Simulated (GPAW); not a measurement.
Runs of GPAW 26.7.0 on Si2Mo. Symmetry: I4/mmm, No. 139, tetragonal system. Conventional cell: a = 3.200 Å, b = 3.200 Å, c = 7.861 Å, α = 90.00°, β = 90.00°, γ = 90.00°. Around Mo (site symmetry 4/mmm) lie 10 Si at 2.62 Å. Around Si (site symmetry 4mm) lie 5 Si at 2.61 to 2.63 Å and 5 Mo at 2.62 Å. 

```tsv
task	level	potentials or basis	cell	k mesh	smearing	band path	band points	optimizer	fmax	max steps	mesh quality	gap on the mesh (eV)	pressure (GPa)	largest force (eV/Å)
band structure	PBE	PAW data sets generated in the run's folder for this functional, pw	as given	8 × 8 × 8	fermi-dirac 0.05 eV	GXYSGZS1NPY1Z,XP	80	-	-	-	not flagged	-	2.8	0.30
single point	PBE	GPAW PAW data sets (gpaw-data 1.2.1), pw	as given	12 × 12 × 12	gaussian 0.013 eV	-	-	-	-	-	not flagged	none	2.8	0.26
single point	PBE	GPAW PAW data sets (gpaw-data 1.2.1), pw	as given	12 × 12 × 12	gaussian 0.018 eV	-	-	-	-	-	not flagged	none	2.8	0.26
band structure	revPBE	the program's PAW data sets (release 1.2.1) made for this functional, pw	as given	12 × 12 × 12	fermi-dirac 0.05 eV	GXYSGZS1NPY1Z,XP	60	-	-	-	not flagged	-	4.9	(a)
single point	PBEsol	PAW data sets generated in the run's folder for this functional, pw	the cell as VASP's run set it	12 × 12 × 12	gaussian 0.1 eV	-	-	-	-	-	not flagged	none	-2.1	0.31
single point	PBE	GPAW PAW data sets (gpaw-data 1.2.1), pw	as given	12 × 12 × 12	gaussian 0.019 eV	-	-	-	-	-	not flagged	none	2.8	0.26
single point	PBE	GPAW PAW data sets (gpaw-data 1.2.1), pw	as given	12 × 12 × 12	gaussian 0.028 eV	-	-	-	-	-	not flagged	none	2.8	0.26
single point	PBE	GPAW PAW data sets (gpaw-data 1.2.1), pw	as given	12 × 12 × 12	gaussian 0.03 eV	-	-	-	-	-	not flagged	none	2.8	0.26
single point	PBE	GPAW PAW data sets (gpaw-data 1.2.1), pw	as given	12 × 12 × 12	gaussian 0.022 eV	-	-	-	-	-	not flagged	none	2.8	0.26
relaxation of cell and atoms	PBE+D3	GPAW PAW data sets (gpaw-data 1.2.1), pw	relaxed	7 × 7 × 7	fermi-dirac 0.05 eV	-	-	LBFGS	0.01 eV/Å	60	coarse	none	0.0	-
single point	PBEsol	PAW data sets generated in the run's folder for this functional, pw	as given	12 × 12 × 12	gaussian 0.05 eV	-	-	-	-	-	not flagged	none	-2.1	0.31
```

Alike in all rows: no spin polarisation; cutoff (eV) 600.

Question: Estimate the missing entries.

Answer: (a) 0.24.

Caveats: some runs use coarse meshes; the real-space grid changes only in steps as the cell moves (some runs); pairwise dispersion overbinds metals, which lowers pressure and volume (some runs).

A k mesh can miss the band edges, and the runs leave out spin-orbit coupling on Mo.

A gap of «none» marks a metal or a gap under the smearing width.

Not every run made on this cell is shown here.

Wall-clock times with 3 atoms in the input: PBE band structure, 2.1 min; PBEsol single point (2 runs), 2.3 to 2.7 min each; PBE+D3 cell relaxation, 2.6 min; PBE single point (6 runs), 2 to 2.7 min each; revPBE band structure, 3.6 min. They ran on one thread of various Arm Neoverse and Intel Xeon processors. Each time covers all that its run computed. The hosts were shared with other jobs.
